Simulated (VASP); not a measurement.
# NbRh (P4/mmm) in VASP: reference runs, part 2 of 2

VASP 6.6.1.

**5. Equation of state, PBEsol, 15.07 Å³/atom (volume scaled by 0.98)**

INCAR

```
PREC = Accurate
ENCUT = 520
EDIFF = 1E-7
ISMEAR = -1
SIGMA = 0.05
LREAL = F
LASPH = T
NELM = 100
ALGO = Normal
ISIF = 2
LWAVE = F
LCHARG = F
GGA = PS
NBANDS = 21
```

KPOINTS

```
Automatic mesh
0
Gamma
  9 9 7
```

POSCAR

```
NbRh
1.0
    2.8229255998      0.0000000000      0.0000000000
    0.0000000000      2.8229255998      0.0000000000
    0.0000000000      0.0000000000      3.7834354713
Rh Nb
1 1
Direct
    0.5000000000      0.5000000000      0.5000000000
    0.0000000000      0.0000000000      0.0000000000
```

Command:

```bash
$ cat potpaw_PBE.64/Rh_pv/POTCAR potpaw_PBE.64/Nb_sv/POTCAR > POTCAR
$ mpirun -np 1 vasp_std > vasp.out
```

It converged, with:

```
Free energy            : -19.9476 eV
Pressure               : 3.8 GPa
Band gap on the k mesh : none (metal or under the smearing width)
```

Caveat: the PAW data sets were made with another functional, which shifts forces and pressure a little.

**6. Equation of state, PBEsol, 15.69 Å³/atom (volume scaled by 1.02)**

INCAR is that of step 5.

KPOINTS is that of step 5.

POSCAR

```
NbRh
1.0
    2.8608217406      0.0000000000      0.0000000000
    0.0000000000      2.8608217406      0.0000000000
    0.0000000000      0.0000000000      3.8342259007
Rh Nb
1 1
Direct
    0.5000000000      0.5000000000      0.5000000000
    0.0000000000      0.0000000000      0.0000000000
```

Potentials or basis: VASP PAW PBE potentials, release 64 (Rh_pv, Nb_sv).

Command:

```bash
$ cat potpaw_PBE.64/Rh_pv/POTCAR potpaw_PBE.64/Nb_sv/POTCAR > POTCAR
$ mpirun -np 1 vasp_std > vasp.out
```

Hardware: 1 thread of AMD EPYC 7R13 (Zen 3), shared host.

The run converged. Its results:

| Item | Value |
| --- | --- |
| Free energy | -19.9395 eV |
| Pressure | -5.8 GPa |
| Band gap on the k mesh | none (metal or under the smearing width) |

Caveat: the PAW data sets were made with another functional, which shifts forces and pressure a little.

**7. Equation of state, PBEsol, 16.00 Å³/atom (volume scaled by 1.04)**

INCAR is that of step 6.

KPOINTS is that of step 6.

POSCAR

```
NbRh
1.0
    2.8793990257      0.0000000000      0.0000000000
    0.0000000000      2.8793990257      0.0000000000
    0.0000000000      0.0000000000      3.8591241692
Rh Nb
1 1
Direct
    0.5000000000      0.5000000000      0.5000000000
    0.0000000000      0.0000000000      0.0000000000
```

Potentials or basis: VASP PAW PBE potentials, release 64 (Rh_pv, Nb_sv).

Command:

```bash
$ cat potpaw_PBE.64/Rh_pv/POTCAR potpaw_PBE.64/Nb_sv/POTCAR > POTCAR
$ mpirun -np 1 vasp_std > vasp.out
```

OUTCAR:

```text
PREC = Accurate
   ENCUT = 520
   EDIFF = 1E-7
   ISMEAR = -1
   LREAL = F
   LASPH = T
   NELM = 100
   ISIF = 2
   GGA = PS

 Found     60 irreducible k-points:

 Following reciprocal coordinates:
            Coordinates               Weight
  0.000000  0.000000  0.000000      1.000000
  0.111111  0.000000  0.000000      4.000000
  0.222222  0.000000  0.000000      4.000000
  0.333333  0.000000  0.000000      4.000000
  0.444444  0.000000  0.000000      4.000000
[... 220 lines left out ...]

------------------------ aborting loop because EDIFF is reached ----------------------------------------

  FORCE on cell =-STRESS in cart. coord.  units (eV):
  Direction    XX          YY          ZZ          XY          YZ          ZX
  --------------------------------------------------------------------------------------
  -------------------------------------------------------------------------------------
  Total       -2.1308124     -2.1308124     -1.6536575      0.0000000     -0.0000000      0.0000000
  in kB     -106.6997360   -106.6997360    -82.8063575      0.0000000     -0.0000000      0.0000000
  external PRESSURE =     -98.7352765 kB  Pullay stress =       0.0000000 kB

 VOLUME and BASIS-vectors are now :
 -----------------------------------------------------------------------------
  energy-cutoff  :      520.00
  volume of cell :       32.00
      direct lattice vectors                 reciprocal lattice vectors
     2.879399026  0.000000000  0.000000000     0.347294693  0.000000000  0.000000000
     0.000000000  2.879399026  0.000000000     0.000000000  0.347294693  0.000000000
     0.000000000  0.000000000  3.859124169     0.000000000  0.000000000  0.259126153

 POSITION                                       TOTAL-FORCE (eV/Angst)
 -----------------------------------------------------------------------------------
      1.43970      1.43970      1.92956         0.000000      0.000000      0.000000
      0.00000      0.00000      0.00000         0.000000      0.000000      0.000000
 -----------------------------------------------------------------------------------
    total drift:                                0.000000      0.000000     -0.000000

  FREE ENERGIE OF THE ION-ELECTRON SYSTEM (eV)
  ---------------------------------------------------
  free  energy   TOTEN  =       -19.9098970187 eV

  energy  without entropy=      -19.8967174540  energy(sigma->0) =      -19.90330724
```

OSZICAR:

```text
N       E                     dE             d eps       ncg     rms          rms(c)
DAV:   1     0.313437999289E+03    0.31344E+03   -0.16826E+04  2520   0.146E+03
DAV:   2    -0.943142355250E+01   -0.32287E+03   -0.31464E+03  2696   0.507E+02
DAV:   3    -0.206281634396E+02   -0.11197E+02   -0.10746E+02  3805   0.897E+01
DAV:   4    -0.211473497228E+02   -0.51919E+00   -0.51527E+00  3546   0.149E+01
DAV:   5    -0.211638770410E+02   -0.16527E-01   -0.16522E-01  3744   0.249E+00    0.110E+01
DAV:   6    -0.200335356669E+02    0.11303E+01   -0.25480E+00  3409   0.150E+01    0.309E+00
DAV:   7    -0.200138557326E+02    0.19680E-01   -0.11235E+00  4034   0.718E+00    0.297E+00
DAV:   8    -0.199092222825E+02    0.10463E+00   -0.45165E-01  2932   0.452E+00    0.105E+00
DAV:   9    -0.199099825658E+02   -0.76028E-03   -0.24298E-02  3078   0.145E+00    0.831E-02
DAV:  10    -0.199098720567E+02    0.11051E-03   -0.10210E-03  3755   0.301E-01    0.425E-02
DAV:  11    -0.199098967290E+02   -0.24672E-04   -0.83691E-05  3626   0.753E-02    0.169E-02
DAV:  12    -0.199098969309E+02   -0.20190E-06   -0.12153E-05  3492   0.210E-02    0.589E-03
DAV:  13    -0.199098970187E+02   -0.87785E-07   -0.73957E-07  3409   0.101E-02
   1 F= -.19909897E+02 E0= -.19903307E+02  d E =-.131796E-01
```

stdout:

```text
POSCAR found type information on POSCAR RhNb
 POSCAR found :  2 types and       2 ions
 scaLAPACK will be used
 -----------------------------------------------------------------------------
|                                                                             |
|                                                                             |
|     You enforced a specific xc type in the INCAR file but a different       |
|     I HOPE YOU KNOW WHAT YOU ARE DOING!                                     |
|                                                                             |
 -----------------------------------------------------------------------------

 LDA part: xc-table for (Slater+PW92), standard interpolation
 POSCAR, INCAR and KPOINTS ok, starting setup
 FFT: planning ... GRIDC
 FFT: planning ... GRID_SOFT
 FFT: planning ... GRID
 WAVECAR not read
 entering main loop
```

Results:

| Item | Value |
| --- | --- |
| Free energy | -19.9099 eV |
| Pressure | -9.9 GPa |
| Band gap on the k mesh | none (metal or under the smearing width) |

Caveat: the PAW data sets were made with another functional, which shifts forces and pressure a little.

**8. Equation of state, PBEsol, 16.31 Å³/atom (volume scaled by 1.06)**

INCAR is that of step 7.

KPOINTS is that of step 7.

POSCAR

```
NbRh
1.0
    2.8977396413      0.0000000000      0.0000000000
    0.0000000000      2.8977396413      0.0000000000
    0.0000000000      0.0000000000      3.8837052406
Rh Nb
1 1
Direct
    0.5000000000      0.5000000000      0.5000000000
    0.0000000000      0.0000000000      0.0000000000
```

Command:

```bash
$ cat potpaw_PBE.64/Rh_pv/POTCAR potpaw_PBE.64/Nb_sv/POTCAR > POTCAR
$ mpirun -np 1 vasp_std > vasp.out
```

Hardware: 1 thread of AMD EPYC 7R13 (Zen 3), shared host.

It converged, with:

| Property | Result |
| --- | --- |
| Free energy | -19.8655 eV |
| Pressure | -13.5 GPa |
| Band gap on the k mesh | none (metal or under the smearing width) |

Caveat: the PAW data sets were made with another functional, which shifts forces and pressure a little.

**9. Single point, PBEsol (atoms moved at random, drawn with an rms of 0.05 Å)**

Changes to INCAR since step 8:

```diff
@@ -11,4 +11,6 @@
 LWAVE = F
-LCHARG = F
+LCHARG = T
 GGA = PS
+LELF = T
+LVHAR = T
 NBANDS = 21
```

KPOINTS is that of step 8.

POSCAR

```
NbRh
1.0
    2.8420000000      0.0000000000      0.0000000000
    0.0000000000      2.8420000000      0.0000000000
    0.0000000000      0.0000000000      3.8090000000
Rh Nb
1 1
Direct
    0.4979650000      0.4939990000      0.5000780000
   -0.0011390000      0.0143270000     -0.0172680000
```

Potentials or basis: VASP PAW PBE potentials, release 64 (Rh_pv, Nb_sv).

Command:

```bash
$ cat potpaw_PBE.64/Rh_pv/POTCAR potpaw_PBE.64/Nb_sv/POTCAR > POTCAR
$ mpirun -np 1 vasp_std > vasp.out
```

It converged, with:

```
Free energy            : -19.9276 eV
Pressure               : -0.6 GPa
Largest force          : 0.602 eV/Å
Band gap on the k mesh : none (metal or under the smearing width)
```

Forces in eV/Å, atoms in the order of the input:
```
Rh   0.012  0.257 -0.545
Nb  -0.012 -0.257  0.545
```

Stress tensor (GPa, compression positive):
```
-1.70  0.00 -0.02
 0.00 -1.79 -0.55
-0.02 -0.55  1.58
```

Levels at points of the mesh, in eV from the Fermi level:
```csv
k point,band 10,band 11,band 12,band 13,band 14,band 15,band 16,band 17,band 18,band 19
"(0.00, 0.00, 0.00)",-5.05,-2.28,-2.26,-0.93,-0.70,1.18,4.16,4.20,4.43,4.52
```

Caveat: the PAW data sets were made with another functional, which shifts forces and pressure a little.

**10. Equation of state, PBEsol**

Potentials or basis: VASP PAW PBE potentials, release 64 (Rh_pv, Nb_sv).

This step only gathers the single runs of the series.

Results:

```yaml
Equilibrium_volume: 15.31 Å³/atom
Bulk_modulus_at_fixed_shape_and_positions: 244 GPa
Pressure_derivative_of_the_bulk_modulus: 4.4
```

Energy against volume, from the lowest point:
| volume (Å³/atom) | energy (meV/atom) |
| --- | --- |
| 14.460 | 39.64 |
| 14.767 | 15.40 |
| 15.075 | 2.58 |
| 15.383 | 0.00 |
| 15.690 | 6.61 |
| 15.998 | 21.43 |
| 16.306 | 43.64 |

Caveat: the cell was scaled at fixed shape and fractional positions, which overstates the stiffness of a crystal with free parameters, most of all of layers and chains; the PAW data sets were made with another functional, which shifts forces and pressure a little.

**11. Overview**

```csv
task,cell,gap on the mesh (eV),pressure (GPa)
single point,as given,none,-1.3
single point,"atoms moved at random, drawn with an rms of 0.05 Å",none,-0.6
equation of state,as given,-,-
```

Alike in all rows: level PBEsol; potentials or basis VASP PAW PBE potentials, release 64 (Rh_pv, Nb_sv); no spin polarisation; k mesh 9 × 9 × 7; cutoff (eV) 520; smearing fermi-dirac 0.05 eV.

Caveats: the PAW data sets were made with another functional, which shifts forces and pressure a little; the cell was scaled at fixed shape and fractional positions, which overstates the stiffness of a crystal with free parameters, most of all of layers and chains (some runs).

Total energies depend on the potentials used, so only differences within one code and one set of settings carry meaning.
